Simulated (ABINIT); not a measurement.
SiO2 in ABINIT: the effect of target pressure

SiO2:

```
CELL_PARAMETERS angstrom
4.23317 0.00000 0.00000
0.00000 4.23317 0.00000
0.00000 0.00000 2.69349
ATOMIC_POSITIONS crystal
Si 0.00000 0.00000 0.00000
Si 0.50000 0.50000 0.50000
O 0.80684 0.19316 0.50000
O 0.30684 0.30684 0.00000
O 0.19316 0.80684 0.50000
O 0.69316 0.69316 0.00000
```

The cell comes from a database or a generator and needn't be the stable form of this composition.

Alike in all runs:

| Property | Result |
| --- | --- |
| Program | ABINIT 10.8.3 (patched build) |
| Task | relaxation of cell and atoms |
| Functional | PBE |
| Potentials or basis | JTH PAW PBE v2.0 |
| Cutoff | 626 eV |
| k mesh | 5 × 5 × 8 |
| Occupations | fermi-dirac, width 0.05 eV |
| Spin | no spin polarisation |

Each run relaxes the cell or the atoms first.

```csv
target pressure,relaxed volume (Å³/atom),gap on the mesh (eV)
0 GPa,7.99,5.11
5 GPa,7.85,5.39
10 GPa,7.72,5.64
20 GPa,7.49,6.13
30 GPa,?,?
```

Question: What does the run with target pressure 30 GPa give?

Answer: Relaxed volume 7.30 Å³/atom; gap on the mesh 6.58 eV.

Worked out: In Murnaghan's law V^(-B') rises as a straight line in P. The other rows fit best with B' = 3.9, V0 = 7.99 Å³/atom and B0 = 272 GPa, which gives 7.29 Å³/atom at 30 GPa, against the run's 7.30. A straight line through the other rows of the gap on the mesh, of slope 0.0507 eV per GPa, extrapolates to 6.64 eV, against the run's 6.58.

Caveats: the atomic spheres overlap (some runs).

Timing: 5 timed runs behind this (PBE cell relaxation; inputs of 6 atoms) needed 3.2 to 4.2 min of wall time each (median 3.5 min), on one thread of Intel Xeon Platinum 8488C (Sapphire Rapids). Launch command: `abinit run.abi > log 2>&1`. The hosts were shared with other jobs, which can slow a run.
